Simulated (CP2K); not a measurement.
# CoPtO2 (R-3m) in CP2K: single point with PBEsol

Aim: the single point of CoPtO2 with PBEsol.

All numbers are computed with CP2K 2026.2; they aren't measurements. Logs are shortened: lines on timing, memory, paths and dates and some standing lists are left out, and cuts for length are marked.

**1. The structure**

The structure is trigonal, space group R-3m (No. 166). The conventional cell has a = 2.825 Å, b = 2.825 Å, c = 17.818 Å, α = 90.00°, β = 90.00°, γ = 120.00°. Around Pt (site symmetry -3m) lie 2 O at 2.00 Å. Co (site symmetry -3m) has 6 O at 1.90 Å as nearest neighbours. O (site symmetry 3m) is surrounded by 3 Co at 1.90 Å and 1 Pt at 2.00 Å.

The cell is a database's computed one.

**2. Single point, PBEsol, collinear spin, ferromagnetic start**

The input, copto2_scf.inp:

```
&GLOBAL
  PROJECT copto2_scf
  RUN_TYPE ENERGY_FORCE
  PRINT_LEVEL LOW
&END GLOBAL
&FORCE_EVAL
  METHOD QS
  STRESS_TENSOR ANALYTICAL
  &DFT
    BASIS_SET_FILE_NAME BASIS_MOLOPT_UCL
    BASIS_SET_FILE_NAME BASIS_MOLOPT_UZH
    POTENTIAL_FILE_NAME GTH_POTENTIALS
    UKS T
    MULTIPLICITY 6
    &MGRID
      CUTOFF 850
      REL_CUTOFF 60
      NGRIDS 4
    &END MGRID
    &QS
      METHOD GPW
      EPS_DEFAULT 1.0E-10
    &END QS
    &KPOINTS
      SCHEME MONKHORST-PACK 11 11 11
      GAMMA_CENTERED T
      SYMMETRY T
      SYMMETRY_BACKEND SPGLIB
    &END KPOINTS
    &SCF
      SCF_GUESS ATOMIC
      EPS_SCF 1.0E-6
      MAX_SCF 150
      ADDED_MOS 20 25
      CHOLESKY OFF
      EPS_EIGVAL 1.0E-7
      &DIAGONALIZATION ON
        ALGORITHM STANDARD
      &END DIAGONALIZATION
      &MIXING ON
        METHOD PULAY_MIXING
        ALPHA 0.4
        BETA 1.5
        NBUFFER 6
      &END MIXING
      &SMEAR ON
        METHOD FERMI_DIRAC
        ELECTRONIC_TEMPERATURE [K] 580.226
      &END SMEAR
    &END SCF
    &XC
      &XC_FUNCTIONAL
        &PBE
          PARAMETRIZATION PBESOL
        &END PBE
      &END XC_FUNCTIONAL
    &END XC
    &PRINT
      &KPOINTS ON
      &END KPOINTS
      &MULLIKEN ON
      &END MULLIKEN
      &MO ON
        ENERGIES T
        OCCUPATION_NUMBERS T
        &EACH
          QS_SCF 0
        &END EACH
        ADD_LAST NUMERIC
      &END MO
      &E_DENSITY_CUBE ON
        STRIDE 2
      &END E_DENSITY_CUBE
      &V_HARTREE_CUBE ON
        STRIDE 2
      &END V_HARTREE_CUBE
      &ELF_CUBE ON
        STRIDE 2
      &END ELF_CUBE
    &END PRINT
  &END DFT
  &SUBSYS
    &CELL
      A 6.1591951383 0.0000000000 0.0000000000
      B 5.5115435298 2.7492858475 0.0000000000
      C 5.5115435298 1.2983590032 2.4233936060
      PERIODIC XYZ
    &END CELL
    &COORD
      SCALED
      Pt  0.0000000000 0.0000000000 0.0000000000
      Co  0.5000000000 0.5000000000 0.5000000000
      O   0.1122440300 0.1122440300 0.1122440300
      O   0.8877559700 0.8877559700 0.8877559700
    &END COORD
    &KIND Pt
      BASIS_SET TZVP-MOLOPT-SR-GTH-q18
      POTENTIAL GTH-PBE-q18
    &END KIND
    &KIND Co
      BASIS_SET TZVP-MOLOPT-PBE-GTH-q17
      POTENTIAL GTH-PBE-q17
      POTENTIAL_FILE_NAME POTENTIAL_UZH
      MAGNETIZATION 3.5
    &END KIND
    &KIND O
      BASIS_SET TZVP-MOLOPT-PBE-GTH-q6
      POTENTIAL GTH-PBE-q6
      POTENTIAL_FILE_NAME POTENTIAL_UZH
    &END KIND
    &PRINT
      &ATOMIC_COORDINATES ON
      &END ATOMIC_COORDINATES
      &CELL ON
      &END CELL
    &END PRINT
  &END SUBSYS
  &PRINT
    &FORCES ON
    &END FORCES
    &STRESS_TENSOR ON
    &END STRESS_TENSOR
  &END PRINT
&END FORCE_EVAL
```

Potentials or basis: GTH_POTENTIALS Pt GTH-PBE-q18; POTENTIAL_UZH Co GTH-PBE-q17, O GTH-PBE-q6; TZVP-MOLOPT-SR-GTH, TZVP-MOLOPT-PBE-GTH basis.

Command:

```console
$ OMP_NUM_THREADS=1 mpirun -n 4 cp2k.psmp -i copto2_scf.inp -o copto2_scf.out
```

copto2_scf.out:

```text

 CP2K| version string:                                       CP2K version 2026.2
 CP2K| Input file name                                            copto2_scf.inp

 GLOBAL| Force Environment number                                              1
 GLOBAL| Basis set file name                                    BASIS_MOLOPT_UCL
 GLOBAL| Potential file name                                      GTH_POTENTIALS
 GLOBAL| MM Potential file name                                     MM_POTENTIAL
 GLOBAL| Coordinate file name                                      __STD_INPUT__
 GLOBAL| Method name                                                        CP2K
 GLOBAL| Project name                                                 copto2_scf
 GLOBAL| Run type                                                   ENERGY_FORCE
 GLOBAL| FFT library                                                       FFTW3
 GLOBAL| Diagonalization library                                       ScaLAPACK
 GLOBAL| Cholesky decomposition library                                ScaLAPACK
 GLOBAL| DGEMM library                                                      BLAS
 GLOBAL| Direct generalized diagonalization requested                          F
 GLOBAL| Matrix multiplication library                                 ScaLAPACK
 GLOBAL| Global print level                                                  LOW
 GLOBAL| Total number of message passing processes                             4
 GLOBAL| Number of threads for this process                                    1
 GLOBAL| CPU model name                          Intel(R) Xeon(R) Platinum 8488C

 CELL| Volume [angstrom^3]:                                            41.036264
 CELL| Vector a [angstrom]:       6.159     0.000     0.000   |a| =     6.159195
 CELL| Vector b [angstrom]:       5.512     2.749     0.000   |b| =     6.159195
 CELL| Vector c [angstrom]:       5.512     1.298     2.423   |c| =     6.159195
 CELL| Angle (b,c), alpha [degree]:                                    26.511086
 CELL| Angle (a,c), beta  [degree]:                                    26.511086
 CELL| Angle (a,b), gamma [degree]:                                    26.511086
 CELL| Numerically orthorhombic:                                              NO
 CELL| Periodicity                                                           XYZ

 CELL_REF| Volume [angstrom^3]:                                        41.036264
 CELL_REF| Vector a [angstrom     6.159     0.000     0.000   |a| =     6.159195
 CELL_REF| Vector b [angstrom     5.512     2.749     0.000   |b| =     6.159195
 CELL_REF| Vector c [angstrom     5.512     1.298     2.423   |c| =     6.159195
 CELL_REF| Angle (b,c), alpha [degree]:                                26.511086
 CELL_REF| Angle (a,c), beta  [degree]:                                26.511086
 CELL_REF| Angle (a,b), gamma [degree]:                                26.511086
 CELL_REF| Numerically orthorhombic:                                          NO
 CELL_REF| Periodicity                                                       XYZ
[... 9 lines left out ...]
 TOTAL NUMBERS AND MAXIMUM NUMBERS

  Total number of            - Atomic kinds:                                   3
                             - Atoms:                                          4
                             - Shell sets:                                     4
                             - Shells:                                        36
                             - Primitive Cartesian functions:                 22
                             - Cartesian basis functions:                    118
                             - Spherical basis functions:                    104

  Maximum angular momentum of- Orbital basis functions:                        3
                             - Local part of the GTH pseudopotential:          2
                             - Non-local part of the GTH pseudopotential:      5

 MODULE QUICKSTEP: ATOMIC COORDINATES IN ANGSTROM

   Atom Kind Element         X             Y             Z       Z(eff)     Mass
      1    1 Pt   78      0.000000      0.000000      0.000000  18.0000 195.0840
      2    2 Co   27      8.591141      2.023822      1.211697  17.0000  58.9332
      3    3 O     8      1.928609      0.454324      0.272011   6.0000  15.9994
      4    3 O     8     15.253674      3.593321      2.151382   6.0000  15.9994

 SCF PARAMETERS         Density guess:                                    ATOMIC
                        --------------------------------------------------------
                        max_scf:                                             150
                        max_scf_history:                                       0
                        max_diis:                                              4
[... 5 lines left out ...]
                        --------------------------------------------------------
                        level_shift [a.u.]:                             0.000000
                        added MOs                                        20   25
                        --------------------------------------------------------
                        Mixing method:                              PULAY_MIXING
                                                charge density mixing in g-space
                        --------------------------------------------------------
                        Smear method:                                FERMI_DIRAC
                        Electronic temperature [K]:                        580.2
[... 83 lines left out ...]
     2 Pulay/Diag. 0.40E+00   12.9     0.13499774      -298.3467139270 -3.47E-01
     3 Pulay/Diag. 0.40E+00   13.0     0.16893225      -297.6110792555  7.36E-01
     4 Pulay/Diag. 0.40E+00   13.1     0.31644056      -298.4909468419 -8.80E-01
     5 Pulay/Diag. 0.40E+00   13.2     0.19824846      -295.7062047788  2.78E+00
     6 Pulay/Diag. 0.40E+00   12.9     0.07367788      -297.4967501656 -1.79E+00
     7 Pulay/Diag. 0.40E+00   12.6     0.01971912      -297.2504800193  2.46E-01
     8 Pulay/Diag. 0.40E+00   12.5     0.08135803      -297.1345993681  1.16E-01
     9 Pulay/Diag. 0.40E+00   12.5     0.02461926      -296.8422436300  2.92E-01
    10 Pulay/Diag. 0.40E+00   12.6     0.01350046      -296.8013941270  4.08E-02
    11 Pulay/Diag. 0.40E+00   12.6     0.12206446      -296.8733881875 -7.20E-02
[... 17 lines left out ...]
    29 Pulay/Diag. 0.40E+00   12.6     0.00321245      -297.2059196697  9.56E-02
    30 Pulay/Diag. 0.40E+00   13.0     0.00152639      -297.2372445596 -3.13E-02
    31 Pulay/Diag. 0.40E+00   13.4     0.00099244      -297.2160713167  2.12E-02
    32 Pulay/Diag. 0.40E+00   12.6     0.00031159      -297.2202291721 -4.16E-03
    33 Pulay/Diag. 0.40E+00   12.5     0.00007774      -297.2189326510  1.30E-03
    34 Pulay/Diag. 0.40E+00   12.5     0.00002519      -297.2186209758  3.12E-04
    35 Pulay/Diag. 0.40E+00   12.7     0.00000975      -297.2185858630  3.51E-05
    36 Pulay/Diag. 0.40E+00   12.7     0.00000320      -297.2184550905  1.31E-04
    37 Pulay/Diag. 0.40E+00   12.6     0.00000166      -297.2184008830  5.42E-05
    38 Pulay/Diag. 0.40E+00   12.7     0.00000054      -297.2183700233  3.09E-05

  *** SCF run converged in    38 steps ***

  Electronic density on regular grids:        -46.9999999803        0.0000000197
  Core density on regular grids:               46.9999999982       -0.0000000018
  Total charge density on r-space grids:        0.0000000180
  Total charge density g-space grids:           0.0000000180

  Overlap energy of the core charge distribution:               0.00000000064604
  Self energy of the core charge distribution:               -496.21497793930956
  Core Hamiltonian energy:                                    128.76933006041318
  Hartree energy:                                             103.53775190497407
  Exchange-correlation energy:                                -33.31026238816644
  Electronic entropic energy:                                  -0.00021166220374
  Fermi energy:                                                 0.44587342139334

  Total energy:                                              -297.21837002329943
  Total energy (extrapolated to T->0):                       -297.21826419219758

 MO| ALPHA EIGENVALUES AND OCCUPATION NUMBERS FOR K POINT 1
 MO|
 MO|  Index      Eigenvalue [a.u.]        Eigenvalue [eV]             Occupation
 MO|      1              -3.168421             -86.217110               1.000000
 MO|      2              -3.067130             -83.460849               1.000000
 MO|      3              -1.719777             -46.797525               1.000000
 MO|      4              -1.719777             -46.797525               1.000000
 MO|      5              -1.718935             -46.774588               1.000000
 MO|      6              -1.527590             -41.567827               1.000000
[... 90 lines left out ...]
 MO|     45               1.662661              45.243311               0.000000
 MO|     46               1.687951              45.931478               0.000000
 MO| Sum:                                                              24.000000
 MO| E(Fermi):            0.445873 a.u.         12.132833 eV
 MO| Band gap:            0.035976 a.u.          0.978961 eV

 MO| ALPHA EIGENVALUES AND OCCUPATION NUMBERS FOR K POINT 2
 MO|
 MO|  Index      Eigenvalue [a.u.]        Eigenvalue [eV]             Occupation
 MO|      1              -3.168397             -86.216468               1.000000
 MO|      2              -3.067109             -83.460288               1.000000
 MO|      3              -1.720008             -46.803791               1.000000
 MO|      4              -1.719833             -46.799032               1.000000
 MO|      5              -1.718901             -46.773668               1.000000
 MO|      6              -1.527492             -41.565169               1.000000
[... 610 lines left out ...]
 MO|     45               1.673429              45.536317               0.000000
 MO|     46               1.679234              45.694273               0.000000
 MO| Sum:                                                              22.905903
 MO| E(Fermi):            0.445873 a.u.         12.132833 eV

 [... the levels of further k-points ...]

  Integrated spin density:                                         -0.0000000789
  Integrated absolute spin density:                                 0.0000004665

 The sum of alpha and beta density is written in Cube    file format to the file:

 copto2_scf-ELECTRON_DENSITY-1_0.cube

 The spin density is written in Cube    file format to the file:

 copto2_scf-SPIN_DENSITY-1_0.cube

 !-----------------------------------------------------------------------------!
                     Mulliken Population Analysis

 #  Atom  Element  Kind  Atomic population (alpha,beta) Net charge  Spin moment
       1     Pt       1         8.851209     8.851209     0.297583    -0.000000
       2     Co       2         8.239839     8.239839     0.520323    -0.000000
       3     O        3         3.204476     3.204476    -0.408953     0.000000
       4     O        3         3.204476     3.204476    -0.408953     0.000000
 # Total charge and spin       23.500000    23.500000    -0.000000    -0.000000

 !-----------------------------------------------------------------------------!

               ----- ELF is computed on the real space grid -----

 ELF is written in Cube    file format to the file:

 copto2_scf-ELF_S1-1_0.cube

 ELF is written in Cube    file format to the file:

 copto2_scf-ELF_S2-1_0.cube

 ENERGY| Total FORCE_EVAL ( QS ) energy [hartree]           -297.218371321835207

 FORCES| Atomic forces [hartree/bohr]
 FORCES|   Atom     x               y               z               |f|
 FORCES|      1 -4.05218552E-09 -1.09655136E-09 -8.99108111E-10   4.29313729E-09
 FORCES|      2 -3.67066756E-09 -8.81427996E-10 -3.50560517E-10   3.79125419E-09
 FORCES|      3  1.62096340E-04  3.81632758E-05  2.28865495E-05   1.68093585E-04
 FORCES|      4 -1.62088545E-04 -3.81612734E-05 -2.28852902E-05   1.68085442E-04
 FORCES| Sum     7.19523042E-11  2.43582276E-11  9.61517223E-12
 FORCES| Total atomic force                                       7.65696341E-11

 STRESS| Analytical stress tensor [bar]
 STRESS|                        x                   y                   z
 STRESS|      x       -2.71451076769E+04   9.00650772877E+00   4.79556211444E+00
 STRESS|      y        9.00650772877E+00  -2.71788958600E+04   1.42189953202E+00
 STRESS|      z        4.79556211444E+00   1.42189953202E+00  -2.71804589630E+04
 STRESS| 1/3 Trace                                            -2.71681541667E+04
 STRESS| Determinant                                          -2.00530345318E+13

 STRESS| Eigenvectors and eigenvalues of the analytical stress tensor [bar]
 STRESS|                        1                   2                   3
 STRESS| Eigenvalues  -2.71813448791E+04  -2.71809135660E+04  -2.71422040549E+04
 STRESS|      x          -0.093576276810     -0.257209004610      0.961814435515
 STRESS|      y           0.734421668242      0.634421497434      0.241110300093
 STRESS|      z          -0.672211494721      0.728939566453      0.129533064595
```

Run time: 8.7 min. Hardware: 4 MPI ranks of Intel Xeon Platinum 8488C (Sapphire Rapids), shared host.

What came out:

| Item | Value |
| --- | --- |
| Free energy | -8087.7232 eV |
| Pressure | -2.7 GPa |
| Largest force | 0.009 eV/Å |
| Net moment | 0.00 μB per cell |
| Absolute moment | 0.00 μB per cell |
| Mulliken charges | Pt +0.30; Co +0.52; O -0.41 e |

Forces in eV/Å, atoms in the order of the input:
```
Pt   0.000  0.000  0.000
Co   0.000  0.000  0.000
O    0.008  0.002  0.001
O   -0.008 -0.002 -0.001
```

Caveat: the starting moments collapsed, and a magnetic state may lie lower; Mulliken charges move with the basis; the potentials were made for another functional, which shifts forces and pressure; the basis of atomic orbitals isn't converged, which shifts pressures, moduli and gaps.
